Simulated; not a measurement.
**RbCl: stiffness from a series of strains**

```xyz
2
Lattice="3.7420 0.0000 0.0000 0.0000 3.7420 0.0000 0.0000 0.0000 3.7420" Properties=species:S:1:pos:R:3 pbc="T T T"
Rb    0.0000    0.0000    0.0000
Cl    1.8710    1.8710    1.8710
```

Atom numbers follow the list: Rb1, Cl2.

The cell is COD entry 1011313, as deposited and not checked against the literature; nothing was relaxed.

Method: DFT, LDA, all-electron LAPW, scalar-relativistic.

The runs use a Γ-centred 7×7×7 k mesh, Fermi–Dirac smearing of 0.02 eV, basis error target 0.25 meV/atom, no spin polarisation.

The strain is applied along the Cartesian axes of the cell as listed (γ is the engineering shear, twice εxy = εyz = εzx). Fractional coordinates are held (clamped ions).

σ is the change of stress from the unstrained cell, whose pressure is 1.01 GPa (positive in compression); in σ tension is positive, so slopes are stress–strain coefficients at that pressure.

Only quantities that a quadratic follows smoothly over the whole series are listed; rougher ones are left out.

```tsv
γ	σxy (GPa)
-0.0200	-0.38
0.0000	0.00
0.0100	0.16
0.0200	0.29
```

Q: Fit the series and read off the stiffness at zero strain.

A: Least-squares fits y = p0 + p1 x + p2 x² to the rows give σxy (GPa): p1 = 16.8, p2 = -120. So C44 (clamped ions) = 17 GPa.

Q: One run, at γ = -0.0100, is withheld. Predict its row.

A: The fits give -0.18; the run gave -0.18.

Time and hardware: 5 timed runs behind this (inputs of 2 atoms) took 9.6 to 12 s of wall time each (median 11 s), on one thread of Arm Neoverse V1 or Intel Xeon Platinum 8375C (Ice Lake). Launch command: `dft run input.yaml --threads 1 --pin off --max-ram 3072MiB --backend cpu --events-out ev --progress --plain --runs-dir out`. The hosts were shared with other jobs. The program was a development build.
